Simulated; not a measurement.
Crystal: NiO2.

```xyz
3
Lattice="2.7988 0.0000 0.0000 -1.3994 2.4238 0.0000 0.0000 0.0000 4.6183" Properties=species:S:1:pos:R:3 pbc="T T T"
Ni   -0.0058   -0.0400    2.2942
O     0.0465    1.5892    1.3493
O     1.3694    0.7897    3.2772
```

The cell comes from a database or a generator and needn't be the stable form of this composition.

The cell isn't the ideal one: atoms moved at random, drawn with an rms of 0.05 Å.

| Property | Result |
| --- | --- |
| Program | unnamed code |
| Task | relaxation of cell and atoms |
| Functional | LDA |
| Potentials or basis | built-in PAW |
| Cutoff | 420 eV (not typed: the program's choice for these potentials) |
| k mesh | 8 × 8 × 5 |
| Occupations | fermi-dirac, width 0.15 eV |
| Spin | collinear spin, random start |
| Starting moments | [0.35, 0.0, 0.0] μB |
| Hubbard terms | Ni d U = 2 eV |

At the start: volume 10.44 Å³/atom.

Where does the relaxation end?

It ends after 15 steps and the volume is 9.27 Å³/atom (-11.3 %); space group P-3m1 (No. 164, to 0.05 Å); moment 0.00 μB per cell.

The path:
| step | energy change (eV) | largest force (eV/Å) | volume (Å³) |
| --- | --- | --- | --- |
| 1 | 0.0000 | 1.3416 | 31.33 |
| 2 | -0.0908 | 0.7971 | 29.93 |
| 3 | -0.1437 | 0.1262 | 27.92 |
| 4 | -0.1400 | 0.0457 | 28.72 |
| 5 | -0.1402 | 0.0010 | 28.71 |
| 6 | -0.1402 | 0.0002 | 28.71 |
| 7 | -0.1270 | 0.0004 | 28.71 |
| 8 | -0.1347 | 0.0103 | 28.00 |
| 9 | -0.1344 | 0.0008 | 28.04 |
| 10 | -0.1298 | 0.0007 | 28.04 |
| 11 | -0.1318 | 0.0002 | 27.83 |
| 12 | -0.1298 | 0.0005 | 27.83 |
| 13 | -0.1300 | 0.0001 | 27.80 |
| 14 | -0.1298 | 0.0001 | 27.80 |
| 15 | -0.1298 | 0.0001 | 27.80 |

Final structure:
```
Ni O
1.0
     2.75938   -0.00001    0.00015
    -1.37969    2.38970   -0.00005
     0.00024    0.00004    4.21615
Ni O
1 2
Direct
  0.99543 0.98831 0.49951
  0.32880 0.65498 0.28035
  0.66205 0.32164 0.71867
```

Caveat: the magnetic or orbital state may not be the lowest; the plane-wave basis is chosen anew once the cell has moved, so the energies of steps on either side of that aren't comparable; the pressure holds a Pulay correction of +1.4 GPa for the finite cutoff; the PAW data sets come from PBE, with cores solved anew for the run's functional, which leaves a small shift of forces and pressure; the starting moments weren't kept.

Timing: the LDA+U cell relaxation behind this (3 atoms in its input) took 3 min on 2 threads of Arm Neoverse V2, with a peak memory of 0.5 GiB. Launch command: `dft run input.yaml --threads 2 --pin off --max-ram 5120MiB --backend cpu --events-out ev --progress --plain --runs-dir out`. The host was shared with other jobs. The program was a development build.
